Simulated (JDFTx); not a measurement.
Crystal: YN.

```xyz
2
Lattice="0.0000 2.4385 2.4385 2.4385 0.0000 2.4385 2.4385 2.4385 0.0000" Properties=species:S:1:pos:R:3 pbc="T T T"
Y     0.0000    0.0000    0.0000
N     2.4385    2.4385    2.4385
```

```yaml
Program: JDFTx 1.7.0 (patched build)
Task: single point
Functional: PBEsol
Potentials_or_basis: PseudoDojo-SR-PBEsol-0.4.1-standard with smoothed tails
Cutoff: 1143 eV
Density_cutoff: 9143 eV
k_mesh: 9 × 9 × 9
Occupations: fermi-dirac, width 0.05 eV
Spin: no spin polarisation
```

On this cell: pressure -2.1 GPa; largest force zero by symmetry; band gap on the k mesh 0.16 eV, indirect (least direct gap 0.57 eV).

The same run follows on a disturbed copy (atoms moved at random, drawn with an rms of 0.05 Å):

```
Y N
1.0
     0.00000    2.43850    2.43850
     2.43850    0.00000    2.43850
     2.43850    2.43850    0.00000
Y N
1 1
Direct
  0.01193 0.98222 0.01773
  0.49027 0.50510 0.50827
```

Q: What changes?

A: The energy moves by +2.4 meV/atom; pressure -1.9 GPa; largest force 0.149 eV/Å; band gap on the k mesh 0.26 eV, indirect (least direct gap 0.63 eV).

Forces on the atoms (eV/Å):
```
Y    0.047 -0.141  0.004
N   -0.047  0.141 -0.004
```

Stress tensor (GPa, compression positive):
```
-2.15  0.07  0.00
 0.07 -1.13  0.01
 0.00  0.01 -2.39
```

Caveats: an odd mesh through Γ misses points on the zone boundary, where band edges often lie.

Cost: of two timed runs behind this (PBEsol single point; inputs of 2 atoms), the shorter took 25 s of wall time and the longer 3.8 min, on one thread of AMD EPYC 9R45 (Zen 5). Launch command: `jdftx -c 1 -i YN.in -o YN.out`. The hosts were shared with other jobs, which can slow a run.
